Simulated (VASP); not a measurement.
TaSe2, 3 atoms in the cell. It takes space group Fmm2 (No. 42, orthorhombic). The conventional cell has a = 3.421 Å, b = 24.341 Å, c = 5.970 Å, α = 90.00°, β = 90.00°, γ = 90.00°. Ta (site symmetry mm2) has 6 Se at 2.58 to 2.60 Å as nearest neighbours. Around Se (site symmetry m) lie 3 Ta at 2.58 to 2.60 Å. Measurements of this composition are mostly on another form, of space group No. 194.

* Program: VASP 6.6.1
* Task: single point
* Functional: PBEsol
* Potentials or basis: VASP PAW PBE potentials, release 64 (Ta_pv, Se)
* Cutoff: 520 eV
* k mesh: 6 × 6 × 6
* Occupations: gaussian, width 0.1 eV
* Spin: no spin polarisation
* Dipole correction: no
* Further INCAR settings: ALGO = Fast; EDIFF = 1e-06; NBANDS = 18

Potentials or basis: VASP PAW PBE potentials, release 64 (Ta_pv, Se).

The run is started by

```bash
$ cat potpaw_PBE.64/Ta_pv/POTCAR potpaw_PBE.64/Se/POTCAR > POTCAR
$ mpirun -np 1 vasp_std > vasp.out
```

Hardware: 1 thread of Intel(R) Xeon(R) 6975P-C (Granite Rapids), on a shared host.

How long does it take, and how much memory?

Run time: 5.1 min on 1 thread of Intel(R) Xeon(R) 6975P-C (Granite Rapids), with other jobs on the host, peak memory 0.6 GiB. Counts: scf iterations 17, k points 46.
